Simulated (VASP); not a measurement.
Crystal: Ti2O.

```
CELL_PARAMETERS angstrom
2.91940 0.00000 0.00000
-1.45970 2.52827 0.00000
0.00000 0.00000 4.71300
ATOMIC_POSITIONS crystal
Ti 0.33333 0.66667 0.72126
Ti 0.66667 0.33333 0.27874
O 0.00000 0.00000 0.00000
```

Base run:

| Property | Result |
| --- | --- |
| Program | VASP 6.6.1 |
| Functional | revPBE |
| Potentials or basis | VASP PAW PBE potentials, release 64 (Ti_sv, O) |
| Cutoff | 520 eV |
| k mesh | 10 × 10 × 6 |
| Occupations | fermi-dirac, width 0.05 eV |
| Spin | no spin polarisation |

Its results: pressure 15.6 GPa; largest force 0.968 eV/Å.

Question: The run is repeated on the same cell with these changes: functional from revPBE to PBE. What comes out?

Answer: Pressure 12.1 GPa; largest force 1.061 eV/Å.

PBE binds more tightly than revPBE, so the same cell stands under less pressure.

Caveats: the PAW data sets were made with another functional, which shifts forces and pressure a little (some runs); forces of over 1 eV/Å show positions far from the minimum, so gaps and moduli don't describe the material at rest (some runs).

Wall times with 3 atoms in the input: revPBE band structure, 1.7 min; PBE band structure, 1.8 min. They ran on one MPI rank of Intel Xeon 6975P-C (Granite Rapids). Launch command: `mpirun -np 1 vasp_std > vasp.out`. This isn't a like-for-like benchmark. The hosts were shared, so the times are rough.
